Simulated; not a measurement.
# Co: the effect of functional

Co:

```xyz
2
Lattice="2.5201 0.0000 0.0000 -1.2600 2.1825 0.0000 0.0000 0.0000 4.1168" Properties=species:S:1:pos:R:3 pbc="T T T"
Co    0.0000    1.4550    3.0470
Co    1.2600    0.7275    1.0698
```

This isn't the form of Co at room conditions, which is hcp.

The cell isn't the ideal one: volume scaled by 1.04.

Alike in all runs:

- Program: an electronic-structure code
- Task: single point
- Potentials or basis: all-electron LAPW, scalar-relativistic
- Basis error allowed: 0.001 eV/atom
- k mesh: 12 × 12 × 7
- Occupations: fermi-dirac, width 0.05 eV
- Spin: collinear spin, ferromagnetic start
- Starting moments: [2.0, 2.0] μB

```tsv
functional	cutoff	pressure (GPa)	moment (μB)	largest force (eV/Å)
LDA	319 eV (chosen from the basis error)	-24.0	3.26	0.29
PBEsol	318 eV (chosen from the basis error)	?	?	?
r2SCAN	318 eV (chosen from the basis error)	-10.8	3.60	0.06
```

Task: What does the run with functional PBEsol give?

Result: Pressure -16.3 GPa; moment 3.33 μB; largest force 0.32 eV/Å.

Wall time of the runs with 2 atoms in the input: LDA single point, 30 s; PBEsol single point, 41 s; r2SCAN single point, 81 s. They ran on 2 threads of Intel Xeon Platinum 8375C (Ice Lake). The times give a sense of scale, and aren't a controlled comparison. The hosts were shared with other jobs. The program was a development build.
